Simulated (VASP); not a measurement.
# FeO: energy and pressure at two fixed cells, by functional

FeO, R3m (no. 160), 2 atoms in the cell.

The cell is changed on purpose: last atom moved by 0.05 Å along a1+a2+a3.

| Functional | Energy of the cell in POSCAR.step1 less that of the cell in POSCAR.step2 (eV/atom) | Pressure on the cell in POSCAR.step2 (GPa) | Gap of the cell in POSCAR.step2 on the mesh (eV) | Moment (μB/cell) | Time (s) |
|---|---|---|---|---|---|
| LDA, Barth-Hedin spin interpolation | 0.0323 | -15.1 | 0.00 | 4.00 | 109 |
| LDA, Vosko-Wilk-Nusair spin interpolation | 0.0322 | -15.1 | 0.00 | 4.00 | 112 |
| PW91, Barth-Hedin spin interpolation | 0.0052 | -0.3 | 0.00 | 4.00 | 127 |
| PW91, Vosko-Wilk-Nusair spin interpolation | 0.0050 | -0.2 | 0.00 | 4.00 | 197 |

Limits: Only one ferromagnetic start was run, so another order may lie lower, and runs that end with different moments don't compare functionals or settings alone; semilocal functionals, and a ferromagnetic order set by the start, often leave transition-metal compounds without the gap that they have.

## Input of the first row

INCAR:
```
SYSTEM = FeO
PREC = Accurate
ENCUT = 520
EDIFF = 1E-7
ISMEAR = 0
SIGMA = 0.02
LREAL = .FALSE.
LASPH = .TRUE.
GGA_COMPAT = .FALSE.
ALGO = Normal
NELM = 150
ISIF = 2
LWAVE = .FALSE.
LCHARG = .FALSE.
ISPIN = 2
MAGMOM = 3 0
LORBIT = 11
LMAXMIX = 4
GGA = CA
VOSKOWN = 0
NBANDS = 18
KPAR = 2
```

KPOINTS:
```
k-points
0
Gamma
  12 12 12
```

POSCAR.step1:
```
FeO
1.0
    0.0000000000      2.1767419820      2.1767419820
    2.1767419820      0.0000000000      2.1767419820
    2.1767419820      2.1767419820      0.0000000000
Fe O
1 1
Direct
    0.0000000000      0.0000000000      0.0000000000
    0.5066965600      0.5066965600      0.5066965600
```

POSCAR.step2:
```
FeO
1.0
    0.0000000000      2.1554000000      2.1554000000
    2.1554000000      0.0000000000      2.1554000000
    2.1554000000      2.1554000000      0.0000000000
Fe O
1 1
Direct
    0.0000000000      0.0000000000      0.0000000000
    0.5066965600      0.5066965600      0.5066965600
```

Commands (each step's output is kept before the next begins):
```
cat potpaw_LDA.64/Fe/POTCAR potpaw_LDA.64/O/POTCAR > POTCAR
cp POSCAR.step1 POSCAR
mpirun -np 2 vasp_std > vasp.out
rm WAVECAR CHG
cp POSCAR.step2 POSCAR
mpirun -np 2 vasp_std > vasp.out
```

Changes of the last row against the first:
```
(all steps)
- GGA = CA
- VOSKOWN = 0
+ GGA = 91
+ VOSKOWN = 1
- cat potpaw_LDA.64/Fe/POTCAR potpaw_LDA.64/O/POTCAR > POTCAR
+ cat potpaw_PBE.64/Fe/POTCAR potpaw_PBE.64/O/POTCAR > POTCAR
```

VASP 6.6.1 took 109 s on 2 cores (Intel Xeon Platinum 8259CL @ 2.50GHz (Skylake/Cascade Lake)), a shared host.
